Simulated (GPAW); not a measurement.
Crystal: NiTe (Imgreite).

```
Te Ni
1.0
     3.95700    0.00000    0.00000
    -1.97850    3.42686    0.00000
     0.00000    0.00000    5.35400
Te Ni
2 2
Direct
  0.66667 0.33333 0.75000
  0.33333 0.66667 0.25000
  0.00000 0.00000 0.50000
  0.00000 0.00000 0.00000
```

| Property | Result |
| --- | --- |
| Program | GPAW 26.7.0 |
| Task | single point |
| Functional | PBE |
| Potentials or basis | GPAW PAW data sets (gpaw-data 1.2.1) |
| Cutoff | 600 eV |
| Basis | pw |
| k mesh | 8 × 8 × 5 |
| Occupations | fermi-dirac, width 0.05 eV |
| Spin | collinear spin, ferromagnetic start |
| Starting moments | [0.0, 0.0, 1.0, 1.0] μB |

On this cell: pressure 2.5 GPa; largest force under 0.003 eV/Å; net moment 0.00 μB per cell; band gap on the k mesh none (metal or under the smearing width).

The same run follows on a disturbed copy (atoms moved at random, drawn with an rms of 0.05 Å):

```
Te Ni
1.0
     3.95700    0.00000    0.00000
    -1.97850    3.42686    0.00000
     0.00000    0.00000    5.35400
Te Ni
2 2
Cartesian
  1.9879 1.1479 4.0606
  0.0167 2.2577 1.3840
  -0.0070 0.0306 2.6582
  0.0262 0.0292 0.0247
```

Task: What does the disturbed cell give?

Result: The energy (extrapolated to zero smearing) moves by +4.7 meV/atom; pressure 2.7 GPa; largest force 0.360 eV/Å; net moment 0.00 μB per cell; band gap on the k mesh none (metal or under the smearing width).

Forces in eV/Å, atoms in the order of the input:
```
Te   0.023  0.046 -0.108
Te  -0.048  0.312 -0.131
Ni   0.056 -0.194  0.298
Ni  -0.030 -0.163 -0.059
```

Stress tensor (GPa, compression positive):
```
 3.47  0.09 -0.03
 0.09  4.02 -0.17
-0.03 -0.17  0.65
```

Caveats: the stock nickel data set gives pressures a few GPa off other programs.

Cost: of two timed runs behind this (PBE single point; inputs of 4 atoms), the shorter needed 3.5 min of wall time and the longer 14 min, on one thread of Arm Neoverse V2. The hosts were shared with other jobs.
